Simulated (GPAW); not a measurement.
# ZnO (zincite) (P6_3mc) in GPAW: settings compared

Aim: see how the results for ZnO (zincite) move with the level of theory and the settings. Levels: PBEsol+D3(BJ), PBEsol+D3(BJ)+ATM. Tasks: relaxation of cell and atoms.

Program: GPAW 26.7.0. These are calculated values, not measurements. Logs are shortened: lines on timing, memory, paths and dates and some standing lists are left out, and cuts for length are marked. The log counts tension as positive stress, the text compression.

### Step 1. Starting point

Symmetry: P6_3mc, No. 186, hexagonal system. Conventional cell: a = 3.249 Å, b = 3.249 Å, c = 5.206 Å, α = 90.00°, β = 90.00°, γ = 120.00°. Zn (site symmetry 3m) has 4 O at 1.97 to 1.98 Å as nearest neighbours. O (site symmetry 3m) has 4 Zn at 1.97 to 1.98 Å as nearest neighbours.

### Step 2. Relaxation of cell and atoms, PBEsol+D3(BJ)

run.py reads:

```python
from ase import Atoms
from ase.calculators.mixing import SumCalculator
from ase.filters import FrechetCellFilter
from ase.io import write
from ase.optimize import BFGS
from dftd3.ase import DFTD3
from gpaw import GPAW, PW, setup_paths

setup_paths.insert(0, '.')

atoms = Atoms(['Zn', 'Zn', 'O', 'O'],
              cell=[[3.249308, 0.0, 0.0],
                    [-1.624654, 2.8139832727, 0.0],
                    [0.0, 0.0, 5.205709]],
              scaled_positions=[[0.6666666667, 0.3333333333, 0.0],
                                [0.3333333333, 0.6666666667, 0.5],
                                [0.3333333333, 0.6666666667, 0.87901],
                                [0.6666666667, 0.3333333333, 0.37901]],
              pbc=True)

calc = GPAW(mode=PW(800),
            xc='PBEsol',
            kpts={'size': (6, 6, 4), 'gamma': True},
            occupations={'name': 'fermi-dirac', 'width': 0.05},
            nbands=31,
            convergence={'density': 1e-05, 'forces': 0.0001},
            maxiter=150,
            txt='gpaw.txt')
atoms.calc = SumCalculator([calc, DFTD3(method='pbesol', damping='d3bj')])
opt = BFGS(FrechetCellFilter(atoms), trajectory='relax.traj', logfile='-')
done = opt.run(fmax=0.02, steps=60)
calc.write('gs.gpw')
write('result.traj', atoms)
print('Converged:', done)
print('Cell:', atoms.cell.cellpar().round(4))
print('Volume:', round(atoms.get_volume(), 4))
print(atoms.get_scaled_positions().round(5))
```

Potentials or basis: PAW data sets generated in the run's folder for this functional, pw.

The run is started by

```
$ gpaw-setup -f PBEsol O Zn
$ OMP_NUM_THREADS=1 python run.py
```

gpaw.txt:

```text
__  _  _
 | _ |_)|_||  |
 |__||  | ||/\| - 26.7.0

Input parameters:
  mode=PW(ecut=800.0),
  convergence={'density': 1e-05, 'forces': 0.0001},
  kpts=MonkhorstPack(size=(6, 6, 4), gamma=True),
  maxiter=150,
  nbands=31,
  occupations=Occupations(name='fermi-dirac', width=0.05),
  xc=XC(name='PBEsol')

Diagonalizing LCAO Hamiltonian
Converting LCAO to pw mode

        O

        Zn

           O

           Zn

Atoms  # Å, Bohr magnetons
|   | symbol |         x |        y |        z |    initial magnetic moments |
|---|--------|-----------|----------|----------|-----------------------------|
| 0 |     Zn |  1.624654 | 0.937994 | 0.000000 | ( 0.0000,  0.0000,  0.0000) |
| 1 |     Zn | -0.000000 | 1.875989 | 2.602854 | ( 0.0000,  0.0000,  0.0000) |
| 2 |      O | -0.000000 | 1.875989 | 4.575870 | ( 0.0000,  0.0000,  0.0000) |
| 3 |      O |  1.624654 | 0.937994 | 1.973016 | ( 0.0000,  0.0000,  0.0000) |

Unit cell  # Å
| periodic |         x |        y |        z |  lengths |     angles |
|----------|-----------|----------|----------|----------|------------|
|      yes |  3.249308 | 0.000000 | 0.000000 | 3.249308 |  90.000000 |
|      yes | -1.624654 | 2.813983 | 0.000000 | 3.249308 |  90.000000 |
|      yes |  0.000000 | 0.000000 | 5.205709 | 5.205709 | 120.000000 |

Number of symmetries: 6
Symmetry operations  # r_c * U_cc + t_c -> r_c
|   | kind |            matrix            |
|---|------|------------------------------|
| 0 |  σ   |  1, 1, 0,  0,-1, 0,  0, 0, 1 |
| 1 |  E   |  1, 0, 0,  0, 1, 0,  0, 0, 1 |
| 2 |  C3  |  0, 1, 0, -1,-1, 0,  0, 0, 1 |
| 3 |  σ   |  0,-1, 0, -1, 0, 0,  0, 0, 1 |
| 4 |  σ   | -1, 0, 0,  1, 1, 0,  0, 0, 1 |
| 5 |  C3  | -1,-1, 0,  1, 0, 0,  0, 0, 1 |

BZ-sampling:
  Number of BZ points: 144
  Number of IBZ points: 24

  Monkhorst-Pack size: [6, 6, 4]
  Monkhorst-Pack shift: [0.08333333333333333, 0.08333333333333333, 0.125]

K-points  # in reciprocal-cell coordinates
|     |                                coordinates |     weight |
|-----|--------------------------------------------|------------|
|   0 | (  0.00000000,   0.00000000,   0.00000000) | 0.00694444 |
|   1 | (  0.00000000,   0.00000000,   0.25000000) | 0.01388889 |
|   2 | (  0.00000000,   0.00000000,   0.50000000) | 0.00694444 |
|   3 | (  0.16666667,   0.00000000,  -0.25000000) | 0.04166667 |
|   4 | (  0.16666667,   0.00000000,   0.00000000) | 0.04166667 |
|   5 | (  0.16666667,   0.00000000,   0.25000000) | 0.04166667 |
|   6 | (  0.16666667,   0.00000000,   0.50000000) | 0.04166667 |
|   7 | (  0.33333333,  -0.16666667,   0.00000000) | 0.04166667 |
|   8 | (  0.33333333,  -0.16666667,   0.25000000) | 0.08333333 |
|   9 | (  0.33333333,  -0.16666667,   0.50000000) | 0.04166667 |
| ... |                                            |            |
|  23 | (  0.50000000,   0.50000000,   0.50000000) | 0.02083333 |
[... 144 lines left out ...]
Fermi level: 4.124
Eigenvalues  # (at kpt = [0.000, 0.000, 0.000])
| band index |      eig [eV] | occ [0-2] |
|------------|---------------|-----------|
|          0 |       -14.243 |     2.000 |
|        ... |               |           |
|         10 |        -0.537 |     2.000 |
|         11 |        -0.537 |     2.000 |
|         12 |        -0.270 |     2.000 |
|         13 |         2.936 |     2.000 |
|         14 |         2.936 |     2.000 |
|         15 |         3.679 |     2.000 |
[... 8 lines left out ...]
|         24 |        17.753 |     0.000 |
|         25 |        17.753 |     0.000 |
|        ... |               |           |
|         30 |        23.448 |     0.000 |

Gap: 0.691 eV
Transition (v -> c):
  (s=0, k=0, n=17, [0.00, 0.00, 0.00]) -> (s=0, k=0, n=18, [0.00, 0.00, 0.00])
No difference between direct/indirect transitions

Stress tensor  # eV/Ang^3
|         x |         y |        z |
|-----------|-----------|----------|
|  0.012941 | -0.000000 | 0.000000 |
| -0.000000 |  0.012941 | 0.000000 |
|  0.000000 |  0.000000 | 0.002731 |

Forces  # eV/Ang
|        x |        y |        z |
|----------|----------|----------|
| -0.00000 |  0.00000 | -0.06246 |  # Zn   0
|  0.00000 |  0.00000 | -0.06263 |  # Zn   1
| -0.00000 | -0.00000 |  0.06253 |  # O    2
|  0.00000 |  0.00000 |  0.06259 |  # O    3

Interpolating wave functions to new cell

        O

        Zn

           O

           Zn

Atoms  # Å, Bohr magnetons
|   | symbol |         x |        y |         z |    initial magnetic moments |
|---|--------|-----------|----------|-----------|-----------------------------|
| 0 |     Zn |  1.622676 | 0.936852 | -0.000901 | ( 0.0000,  0.0000,  0.0000) |
| 1 |     Zn | -0.000000 | 1.873705 |  2.599899 | ( 0.0000,  0.0000,  0.0000) |
| 2 |      O | -0.000000 | 1.873705 |  4.573165 | ( 0.0000,  0.0000,  0.0000) |
| 3 |      O |  1.622676 | 0.936852 |  1.972363 | ( 0.0000,  0.0000,  0.0000) |

Unit cell  # Å
| periodic |         x |         y |         z |  lengths |     angles |
|----------|-----------|-----------|-----------|----------|------------|
|      yes |  3.245352 | -0.000000 | -0.000000 | 3.245352 |  90.000000 |
|      yes | -1.622676 |  2.810557 | -0.000000 | 3.245352 |  90.000000 |
|      yes | -0.000000 | -0.000000 |  5.201605 | 5.201605 | 120.000000 |
[... 176 lines left out ...]
Fermi level: 4.165
Eigenvalues  # (at kpt = [0.000, 0.000, 0.000])
| band index |      eig [eV] | occ [0-2] |
|------------|---------------|-----------|
|          0 |       -14.231 |     2.000 |
|        ... |               |           |
|         10 |        -0.504 |     2.000 |
|         11 |        -0.504 |     2.000 |
|         12 |        -0.233 |     2.000 |
|         13 |         2.975 |     2.000 |
|         14 |         2.975 |     2.000 |
|         15 |         3.714 |     2.000 |
[... 8 lines left out ...]
|         24 |        17.814 |     0.000 |
|         25 |        17.814 |     0.000 |
|        ... |               |           |
|         30 |        23.516 |     0.000 |

Gap: 0.695 eV
Transition (v -> c):
  (s=0, k=0, n=17, [0.00, 0.00, 0.00]) -> (s=0, k=0, n=18, [0.00, 0.00, 0.00])
No difference between direct/indirect transitions

Stress tensor  # eV/Ang^3
|        x |         y |        z |
|----------|-----------|----------|
| 0.009653 |  0.000000 | 0.000000 |
| 0.000000 |  0.009653 | 0.000000 |
| 0.000000 | -0.000000 | 0.000965 |

Forces  # eV/Ang
|        x |       y |        z |
|----------|---------|----------|
| -0.00000 | 0.00000 | -0.04773 |  # Zn   0
|  0.00000 | 0.00000 | -0.04785 |  # Zn   1
|  0.00000 | 0.00000 |  0.04781 |  # O    2
|  0.00000 | 0.00000 |  0.04787 |  # O    3

Interpolating wave functions to new cell

        O

        Zn

           O

           Zn

Atoms  # Å, Bohr magnetons
|   | symbol |         x |        y |         z |    initial magnetic moments |
|---|--------|-----------|----------|-----------|-----------------------------|
| 0 |     Zn |  1.607640 | 0.928172 | -0.006816 | ( 0.0000,  0.0000,  0.0000) |
| 1 |     Zn | -0.000000 | 1.856343 |  2.577972 | ( 0.0000,  0.0000,  0.0000) |
| 2 |      O | -0.000000 | 1.856343 |  4.550965 | ( 0.0000,  0.0000,  0.0000) |
| 3 |      O |  1.607640 | 0.928172 |  1.966169 | ( 0.0000,  0.0000,  0.0000) |

Unit cell  # Å
| periodic |         x |         y |         z |  lengths |     angles |
|----------|-----------|-----------|-----------|----------|------------|
|      yes |  3.215281 | -0.000000 |  0.000000 | 3.215281 |  90.000000 |
|      yes | -1.607640 |  2.784515 | -0.000000 | 3.215281 |  90.000000 |
|      yes |  0.000000 | -0.000000 |  5.169609 | 5.169609 | 120.000000 |

Number of symmetries: 6
Symmetry operations  # r_c * U_cc + t_c -> r_c
|   | kind |            matrix            |
|---|------|------------------------------|
| 0 |  σ   |  1, 1, 0,  0,-1, 0,  0, 0, 1 |
| 1 |  E   |  1, 0, 0,  0, 1, 0,  0, 0, 1 |
| 2 |  C3  |  0, 1, 0, -1,-1, 0,  0, 0, 1 |
| 3 |  σ   |  0,-1, 0, -1, 0, 0,  0, 0, 1 |
| 4 |  σ   | -1, 0, 0,  1, 1, 0,  0, 0, 1 |
| 5 |  C3  | -1,-1, 0,  1, 0, 0,  0, 0, 1 |
[... 173 lines left out ...]
|         11 |        -0.248 |     2.000 |
|         12 |         0.051 |     2.000 |
|         13 |         3.279 |     2.000 |
|         14 |         3.279 |     2.000 |
|         15 |         3.982 |     2.000 |
[... 8 lines left out ...]
|         24 |        18.289 |     0.000 |
|         25 |        18.289 |     0.000 |
|        ... |               |           |
|         30 |        24.041 |     0.000 |

Gap: 0.724 eV
Transition (v -> c):
  (s=0, k=0, n=17, [0.00, 0.00, 0.00]) -> (s=0, k=0, n=18, [0.00, 0.00, 0.00])
No difference between direct/indirect transitions

Stress tensor  # eV/Ang^3
|         x |         y |         z |
|-----------|-----------|-----------|
| -0.017205 | -0.000000 |  0.000000 |
| -0.000000 | -0.017205 |  0.000000 |
|  0.000000 |  0.000000 | -0.014156 |

Forces  # eV/Ang
|        x |       y |        z |
|----------|---------|----------|
|  0.00000 | 0.00000 |  0.05828 |  # Zn   0
| -0.00000 | 0.00000 |  0.05841 |  # Zn   1
|  0.00000 | 0.00000 | -0.05823 |  # O    2
|  0.00000 | 0.00000 | -0.05825 |  # O    3

Interpolating wave functions to new cell

        O

        Zn

           O

           Zn

Atoms  # Å, Bohr magnetons
|   | symbol |         x |        y |         z |    initial magnetic moments |
|---|--------|-----------|----------|-----------|-----------------------------|
| 0 |     Zn |  1.608079 | 0.928425 | -0.005882 | ( 0.0000,  0.0000,  0.0000) |
| 1 |     Zn | -0.000000 | 1.856850 |  2.579074 | ( 0.0000,  0.0000,  0.0000) |
| 2 |      O | -0.000000 | 1.856850 |  4.550322 | ( 0.0000,  0.0000,  0.0000) |
| 3 |      O |  1.608079 | 0.928425 |  1.965360 | ( 0.0000,  0.0000,  0.0000) |

Unit cell  # Å
| periodic |         x |         y |         z |  lengths |     angles |
|----------|-----------|-----------|-----------|----------|------------|
|      yes |  3.216158 | -0.000000 |  0.000000 | 3.216158 |  90.000000 |
|      yes | -1.608079 |  2.785274 | -0.000000 | 3.216158 |  90.000000 |
|      yes |  0.000000 | -0.000000 |  5.169941 | 5.169941 | 120.000000 |

Number of symmetries: 6
Symmetry operations  # r_c * U_cc + t_c -> r_c
|   | kind |            matrix            |
|---|------|------------------------------|
| 0 |  σ   |  1, 1, 0,  0,-1, 0,  0, 0, 1 |
| 1 |  E   |  1, 0, 0,  0, 1, 0,  0, 0, 1 |
| 2 |  C3  |  0, 1, 0, -1,-1, 0,  0, 0, 1 |
| 3 |  σ   |  0,-1, 0, -1, 0, 0,  0, 0, 1 |
| 4 |  σ   | -1, 0, 0,  1, 1, 0,  0, 0, 1 |
| 5 |  C3  | -1,-1, 0,  1, 0, 0,  0, 0, 1 |
[... 433 lines left out ...]
Gap: 0.725 eV
Transition (v -> c):
  (s=0, k=0, n=17, [0.00, 0.00, 0.00]) -> (s=0, k=0, n=18, [0.00, 0.00, 0.00])
No difference between direct/indirect transitions

Stress tensor  # eV/Ang^3
|         x |         y |         z |
|-----------|-----------|-----------|
| -0.015243 | -0.000000 | -0.000000 |
| -0.000000 | -0.015243 | -0.000000 |
| -0.000000 | -0.000000 | -0.017077 |

Forces  # eV/Ang
|        x |        y |        z |
|----------|----------|----------|
| -0.00000 |  0.00000 |  0.00902 |  # Zn   0
|  0.00000 | -0.00000 |  0.00904 |  # Zn   1
| -0.00000 |  0.00000 | -0.00908 |  # O    2
|  0.00000 | -0.00000 | -0.00909 |  # O    3

# Writing to gs.gpw (mode='')
```

Wall time 2.4 min (1 thread of Arm Neoverse V2, shared host); peak memory 0.28 GiB.

Results:

| Quantity | Value |
| --- | --- |
| Free energy | -20.8031 eV |
| Relaxed volume | 11.57 Å³/atom |
| Relaxed cell | a = 3.216 Å, b = 3.216 Å, c = 5.168 Å, α = 90.00°, β = 90.00°, γ = 120.00° |
| Space group after relaxing (to 0.05 Å) | P6_3mc (No. 186) |
| Energy gained by relaxing | 4.4 meV/atom |
| Ionic steps | 5 |
| Pressure after relaxing | -0.1 GPa |
| Largest force after relaxing | 0.008 eV/Å |
| Band gap on the k mesh | 0.72 eV, direct |
| Dispersion energy per atom | -0.188 eV |

Forces in eV/Å, atoms in the order of the input:
```
Zn   0.000  0.000  0.008
Zn   0.000  0.000  0.008
O    0.000  0.000 -0.008
O    0.000  0.000 -0.008
```

Stress tensor (GPa, compression positive):
```
-0.22  0.00  0.00
 0.00 -0.22  0.00
 0.00  0.00  0.06
```

The path:
```
step  energy change (eV)  largest force (eV/Å)  pressure (GPa)  volume (Å³)
   1              0.0000                0.0633           -4.05        47.60
   2             -0.0039                0.0485           -3.62        47.45
   3             -0.0173                0.0578           -0.08        46.28
   4             -0.0175                0.0433           -0.17        46.31
   5             -0.0177                0.0085           -0.13        46.30
```

Final structure:
```xyz
4
Lattice="3.2162 0.0000 0.0000 -1.6081 2.7853 0.0000 0.0000 0.0000 5.1684" Properties=species:S:1:pos:R:3 pbc="T T T"
Zn    1.6081    0.9284   -0.0035
Zn    0.0000    1.8569    2.5806
O     0.0000    1.8569    4.5466
O     1.6081    0.9284    1.9624
```

Levels at points of the mesh, in eV from the valence-band top:
```tsv
k point	band 15	band 16	band 17	band 18	band 19	band 20	band 21	band 22
(0.00, 0.00, 0.00)	-0.83	-0.10	0.00	0.00	0.72	5.20	8.19	12.88
(0.00, 0.00, 0.50)	-0.41	-0.41	-0.41	-0.41	3.43	3.43	10.05	10.05
(0.50, 0.50, 0.00)	-2.92	-2.38	-1.34	-0.89	5.80	6.74	7.48	8.60
(0.50, 0.50, 0.50)	-1.59	-1.59	-1.42	-1.42	5.62	5.62	8.50	8.50
```

Caveat: the real-space grid changes only in steps as the cell moves.

### Step 3. Relaxation of cell and atoms, PBEsol+D3(BJ)+ATM

Changes to run.py since step 2:

```diff
@@ -28,3 +28,3 @@
             txt='gpaw.txt')
-atoms.calc = SumCalculator([calc, DFTD3(method='pbesol', damping='d3bj')])
+atoms.calc = SumCalculator([calc, DFTD3(damping='d3bj', params_tweaks=dict(method='pbesol', atm=True))])
 opt = BFGS(FrechetCellFilter(atoms), trajectory='relax.traj', logfile='-')
```

Potentials or basis: PAW data sets generated in the run's folder for this functional, pw.

The run is started by

```
$ gpaw-setup -f PBEsol O Zn
$ OMP_NUM_THREADS=1 python run.py
```

Wall time 2.6 min (1 thread of Arm Neoverse V2, shared host); peak memory 0.25 GiB.

Results (log left out):

* Free energy: -20.7270 eV
* Relaxed volume: 11.61 Å³/atom
* Relaxed cell: a = 3.219 Å, b = 3.219 Å, c = 5.173 Å, α = 90.00°, β = 90.00°, γ = 120.00°
* Space group after relaxing (to 0.05 Å): P6_3mc (No. 186)
* Energy gained by relaxing: 3.4 meV/atom
* Ionic steps: 5
* Pressure after relaxing: -0.1 GPa
* Largest force after relaxing: 0.005 eV/Å
* Band gap on the k mesh: 0.72 eV, direct
* Dispersion energy per atom: -0.168 eV

Forces on the atoms (eV/Å):
```
Zn   0.000  0.000  0.005
Zn   0.000  0.000  0.005
O    0.000  0.000 -0.005
O    0.000  0.000 -0.005
```

Stress tensor (GPa, compression positive):
```
-0.19  0.00  0.00
 0.00 -0.19  0.00
 0.00  0.00  0.14
```

Step by step:
```csv
step,energy change (eV),largest force (eV/Å),pressure (GPa),volume (Å³)
1,0.0000,0.0633,-3.59,47.60
2,-0.0031,0.0484,-3.21,47.46
3,-0.0136,0.0547,-0.13,46.45
4,-0.0135,0.0416,-0.18,46.47
5,-0.0138,0.0050,-0.08,46.44
```

Final structure:
```xyz
4
Lattice="3.2194 0.0000 0.0000 -1.6097 2.7881 0.0000 0.0000 0.0000 5.1735" Properties=species:S:1:pos:R:3 pbc="T T T"
Zn    1.6097    0.9294   -0.0033
Zn    0.0000    1.8587    2.5834
O     0.0000    1.8587    4.5509
O     1.6097    0.9294    1.9641
```

Levels at points of the mesh, in eV from the valence-band top:
```csv
k point,band 16,band 17,band 18,band 19,band 20,band 21
"(0.00, 0.00, 0.00)",-0.10,0.00,0.00,0.72,5.19,8.18
"(0.00, 0.00, 0.50)",-0.41,-0.41,-0.41,3.42,3.42,10.04
"(0.50, 0.50, 0.00)",-2.37,-1.34,-0.89,5.79,6.74,7.48
"(0.50, 0.50, 0.50)",-1.58,-1.42,-1.42,5.61,5.61,8.48
```

Caveat: the real-space grid changes only in steps as the cell moves.
